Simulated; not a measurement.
MoPt:

```xyz
2
Lattice="2.8215 0.0000 0.0000 -1.4107 2.4435 0.0000 0.0000 0.0000 4.5271" Properties=species:S:1:pos:R:3 pbc="T T T"
Pt    0.0000    1.6290    2.2635
Mo    1.4107    0.8145    0.0000
```

The cell comes from a database or a generator and needn't be the stable form of this composition.

Base run:

- Program: an electronic-structure code
- Functional: RPBE
- Potentials or basis: built-in PAW
- Cutoff: 420 eV (not typed: the program's choice for these potentials)
- k mesh: 11 × 11 × 6
- Occupations: fermi-dirac, width 0.05 eV
- Spin: no spin polarisation

Its results: band gap on the k mesh none (metal or under the smearing width); pressure 1.9 GPa.

Task: After a change of settings the same cell gave: band gap on the k mesh none (metal or under the smearing width); pressure -6.5 GPa. Which change was it?
A. functional from RPBE to r2SCAN; cutoff from 420 eV (not typed: the program's choice for these potentials) to 500 eV (not typed: the program's choice for these potentials)
B. functional from RPBE to BLYP
C. functional from RPBE to revPBE

Result: A.

Caveats: spin-orbit coupling is left out, which moves the levels of the heavy elements; the PAW data sets come from PBE, with cores solved anew for the run's functional, which leaves a small shift of forces and pressure.

Runs at the PBE level aren't shown here.

Wall time of the runs with 2 atoms in the input: RPBE band structure, 6.9 s; revPBE band structure, 7 s; BLYP band structure, 7 s; r2SCAN band structure, 19 s. They ran on 2 threads of Intel Xeon at 2.5 GHz (Skylake/Cascade Lake). This isn't a like-for-like benchmark. The hosts were shared, and the program was a development build.
